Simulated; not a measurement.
# BaSrO2: normal modes

This session takes BaSrO2 and sets out to compute the harmonic modes.

Computed with an electronic-structure code (DFT PBEsol, scalar-relativistic, plane waves, PAW, unless a step's input says otherwise).

3 further runs of the same task are left out: 3 set aside as unsound or not needed.

## Step 1: The system as given

It takes space group R-3m (No. 166, trigonal). Conventional cell: a = 3.744 Å, b = 3.744 Å, c = 18.459 Å, α = 90.00°, β = 90.00°, γ = 120.00°. Around Ba (site symmetry -3m) lie 6 O at 2.71 Å. Sr (site symmetry -3m) has 6 O at 2.60 Å as nearest neighbours. Around O (site symmetry 3m) lie 3 Sr at 2.60 Å and 3 Ba at 2.71 Å.

As a file:

```xyz
4
Lattice="1.8722 1.0809 6.1530 -1.8722 1.0809 6.1530 0.0000 -2.1619 6.1530" Properties=species:S:1:pos:R:3 pbc="T T T"
Ba    0.0000    0.0000    0.0000
Sr    0.0000    0.0000    9.2295
O     0.0000    0.0000   13.9366
O     0.0000    0.0000    4.5224
```

It goes back to an entry of the Materials Project, which need not be the stable form.

This cell was relaxed beforehand with the same method: volume 18.68 Å³/atom, gap on the mesh 2.50 eV.

## Step 2: Zero of energy

Reference values: F = -10482.1250 eV; pressure -0.01 GPa; largest force 0.000 eV/Å; gap on the mesh 2.50 eV. It was computed beforehand with the settings of the runs below.

## Step 3: Harmonic modes of this cell

Input file input.yaml:

```yaml
crystal:
  lattice:
    - [1.8722364975, 1.0809362458, 6.1530107784]
    - [-1.8722364975, 1.0809362458, 6.1530107784]
    - [0.0, -2.1618724917, 6.1530107784]
  atoms:
    - { symbol: Ba, position: [0.0, 0.0, 0.0] }
    - { symbol: Sr, position: [0.5, 0.5, 0.5] }
    - { symbol: O, position: [0.7550015287, 0.7550015287, 0.7550015287] }
    - { symbol: O, position: [0.2449984713, 0.2449984713, 0.2449984713] }
basis:
  ecutwfc: 420
kpoints:
  mp_grid: { grid: [6, 6, 6] }
hamiltonian:
  xc: pbesol
scf:
  occupations: { method: gaussian, width: 0.05 }
output:
  eigenvalues: true
phonons:
  method: fd
  supercell: [1, 1, 1]
  amplitude: 0.02
  eigenvectors: true
  dielectric: false
```

Run with:

```console
$ dft run input.yaml --threads 2 --pin off --max-ram 5120MiB --backend cpu --events-out ev --progress --plain --runs-dir out
```

Output, shortened:

```text
Warning: RAYON_NUM_THREADS=2 ignored (pool sized by the plan → 2); use --threads N
[...]
Pseudopotentials: kind: paw
Pseudopotential: Ba, paw, valence charge 10, recommended cutoff 420 eV (normal), Ba.paw
Pseudopotential: Sr, paw, valence charge 10, recommended cutoff 420 eV (normal), Sr.paw
Pseudopotential: O, paw, valence charge 6, recommended cutoff 420 eV (normal), O.paw
Functional definition: PBEsol
[...]
Crystal: 4 atoms, lattice volume = 74.714 Å³
Basis set: ecut = 420 eV, 1455 PW (Γ), exchange–correlation on 90×90×90 points (8 copies of the dense FFT grid, shifted against one another)
Bands: 20, of which v1, the nominal top of the filled ones, is band 16 counted from 1 (15 counted from 0)
Symmetry: 12 space group operations
k-points: 32 of 216
[...]
SCF iter   1: F=—  HF=-10482.157859 eV  |F-HF|=—  |Δ(HF+E_count)|=         —  Δρ=1.42e-2  dr2=1.47e-1  ethr=1.77e-3  ⟨swp⟩=8.4  Hψ=4084  notcnv=0
[...]
Symmetry: 2 space group operations
[...]
SCF iter   7: F=-10482.124373 eV  HF=-10482.124373 eV  |F-HF|=1.82e-12  |Δ(HF+E_count)|=  7.09e-11  Δρ=7.83e-8  dr2=5.12e-12  ethr=1.00e-12  ⟨swp⟩=4.9  Hψ=5140  notcnv=0
[...]
SCF converged after 8 iterations
Free energy (F): -10482.125023 eV
[...]
E sigma→0 (E₀):  -10482.125023 eV
Fermi energy:    9.512619 eV
[...]
--- Forces (eV/Å), atoms counted from 1 ---
  atom   1  Ba     0.00000000     0.00000000    -0.00000000
  atom   2  Sr    -0.00000000    -0.00000000     0.00000000
  atom   3  O      0.00000000     0.00000000    -0.00001523
  atom   4  O     -0.00000000    -0.00000000     0.00001523
[...]
--- Band table (eV; the first three rows and the last of 32) ---
  k-point 0: bands = ["-23.9851", "-16.9863", "-7.8407", "-6.5702", "-5.8004", "-5.8004", "-5.1615", "-1.5309", "-1.4467", "-1.4467", "6.2733", "7.0347", "7.0347", "8.1266", "8.1266", "8.1521", "12.1142", "13.2735", "13.7808", "13.7808"]
[...]
--- Phonons: 4 displaced members + reference (amplitude 0.02 Å, Σ member SCF iterations 32) ---
  symmetry images taken by strict's conditions (phonons.symmetry_images: auto; settled by no image being taken that strict refuses)
  ASR residual: 3.662e-4 → 0.000e0 eV/Å²; symmetrization residual: 2.178e-4 eV/Å²
  largest component of a force at the reference: 1.5e-5 eV/Å
  ASR residual per site (eV/Å²): 3.66e-4 3.57e-4 1.94e-4 1.94e-4
  Γ frequencies (cm⁻¹): 0.00 0.00 0.00 75.17 75.17 143.60 148.21 148.21 197.66 238.67 238.67 402.72
  density of states and harmonic sums: on the 19×19×19 q-mesh, interpolated from the force constants of a 1×1×1 supercell (no non-analytic term)
  largest difference from the sums on the solved wave vectors: F 6.01e-1 eV, S 8.59e-4 and C_V 2.58e-4 eV/K
[...]
```

It took 18 s on 2 threads of Arm Neoverse V2, shared host; peak memory 0.49 GiB.

The modes, lowest first (cm⁻¹, without the LO–TO term): 1: 0, 2: 0, 3: 0, 4: 75, 5: 75, 6: 144, 7: 148, 8: 148, 9: 198, 10: 239, 11: 239, 12: 403. Three modes near zero are the rigid translations.

## Step 4: Outcome

| quantity | value |
| --- | --- |
| modes | 12 from 0 to 403 cm⁻¹ |

**Reading.** The cell is stable against its own zone-centre modes, which says nothing of other wave vectors.
